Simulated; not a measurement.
Input and command of a calculation (plane waves; scalar-relativistic PAW potentials unless the input names others):

```yaml
crystal:
  lattice:
    - [2.554580096, 0.0, 0.0]
    - [-1.277290048, 2.2123312591, 0.0]
    - [0.0, 0.0, 8.4490290704]
  atoms:
    - { symbol: B, position: [0.6653665684, 0.3333333333, 0.4999029273] }
    - { symbol: B, position: [0.667966765, 0.3333333333, 0.9999029273] }
    - { symbol: B, position: [0.3277905966, 0.6666666667, 0.2499029273] }
    - { symbol: B, position: [0.33887607, 0.6666666667, 0.7499029273] }
    - { symbol: "N", position: [0.6607948602, 0.3333333333, 0.3125970727] }
    - { symbol: "N", position: [0.6725384732, 0.3333333333, 0.8125970727] }
    - { symbol: "N", position: [0.3333333333, 0.6666666667, 0.0625970727] }
    - { symbol: "N", position: [0.3333333333, 0.6666666667, 0.5625970727] }
basis:
  ecutwfc: 420
kpoints:
  mp_grid: { grid: [12, 12, 4] }
hamiltonian:
  xc: pbe
scf:
  max_iter: 60
output:
  forces: true
  eigenvalues: true
  stress: true
```

```bash
dft run input.yaml --threads 2 --pin off --max-ram 5120MiB --backend cpu --events-out ev --progress --plain --runs-dir out
```

Q: What is wrong with this input?

A: The program refuses it, because of no occupation method (scf.occupations: {"method": "gaussian", "width": 0.05} → not typed). With the sound run's settings it is accepted.

Abridged log:
```
Error: YAML parse error: `scf.occupations.method` is required: fixed only where the cell keeps a band gap throughout the run, explicit beside scf.occupations.values (under evaluate: without them), else a smearing such as fermi_dirac (scf.occupations.width is optional; its entry in the input reference gives the default)
```